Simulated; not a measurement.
# GeRh: a short molecular-dynamics run

What does GeRh do over 20 steps of 1 fs under a Langevin thermostat at 100 K? The cell is a database structure of 8 atoms, taken as it stands, without a relaxation.

Method: DFT PBE, plane waves, PAW, scalar-relativistic, no spin polarisation.

**1. The structure to begin with**

The cell holds 8 atoms (Ge4Rh4): a = 6.490 Å, b = 5.709 Å, c = 3.255 Å, α = 90.00°, β = 90.00°, γ = 90.00°.

Coordinates:

```
Rh Ge
1.0
     6.49025    0.00000    0.00000
     0.00000    5.70902    0.00000
     0.00000    0.00000    3.25514
Rh Ge
4 4
Direct
  0.20200 0.00700 0.25000
  0.79800 0.99300 0.75000
  0.70200 0.49300 0.75000
  0.29800 0.50700 0.25000
  0.56400 0.19100 0.25000
  0.43600 0.80900 0.75000
  0.06400 0.30900 0.75000
  0.93600 0.69100 0.25000
```

**2. Dynamics**

input.yaml

```yaml
crystal:
  lattice:
    - [6.49025245, 0.0, 0.0]
    - [0.0, 5.70901836, 0.0]
    - [0.0, 0.0, 3.25514205]
  atoms:
    - { symbol: Rh, position: [0.202, 0.007, 0.25] }
    - { symbol: Rh, position: [0.798, 0.993, 0.75] }
    - { symbol: Rh, position: [0.702, 0.493, 0.75] }
    - { symbol: Rh, position: [0.298, 0.507, 0.25] }
    - { symbol: Ge, position: [0.564, 0.191, 0.25] }
    - { symbol: Ge, position: [0.436, 0.809, 0.75] }
    - { symbol: Ge, position: [0.064, 0.309, 0.75] }
    - { symbol: Ge, position: [0.936, 0.691, 0.25] }
kpoints:
  mp_grid: { grid: [3, 3, 4] }
magnetization:
  spin_polarized: false
scf:
  occupations: { method: cold, width: 0.15 }
hamiltonian:
  pseudopotentials: { kind: paw }
  xc: pbe
basis:
  ecutwfc: 420
md:
  timestep: 1.0
  n_steps: 20
  ensemble: nvt_langevin
  temperature: 100.0
  initial_velocities: maxwell_boltzmann
  seed: 938309
```

The run is started by

```
$ dft run input.yaml --threads 2 --pin off --max-ram 2560MiB --backend cpu --events-out ev --progress --plain --runs-dir out
```

**Question.** What will these runs give? Wanted: temperature, first and last step; temperature, second half; potential energy, second half; mean square displacement, second half.

**Answer**, as computed:

```
                             quantity                       value
                               length            20 steps of 1 fs
     temperature, first and last step                 88 and 57 K
             temperature, second half  mean 62 K, from 54 to 71 K
        potential energy, second half  +2 meV/atom from the start
mean square displacement, second half       Rh 0.001, Ge 0.000 Å²
```

**Reading.** Against a set 100 K the second half averages 62 K, going from 71 to 57 K over that half. No atom gets farther than 0.04 Å from its start, with the drift of the whole removed, against a typical distance of 2.5 Å between sites at the start. A run of 20 fs with 8 atoms shows the motion but fixes no equilibrium value. The k-mesh is coarse.

The run behind this (8 atoms in its input) took 1.9 min (wall time) on 2 threads of Arm Neoverse V2, with a peak memory of 0.53 GiB. The host was shared, and the program was a development build.
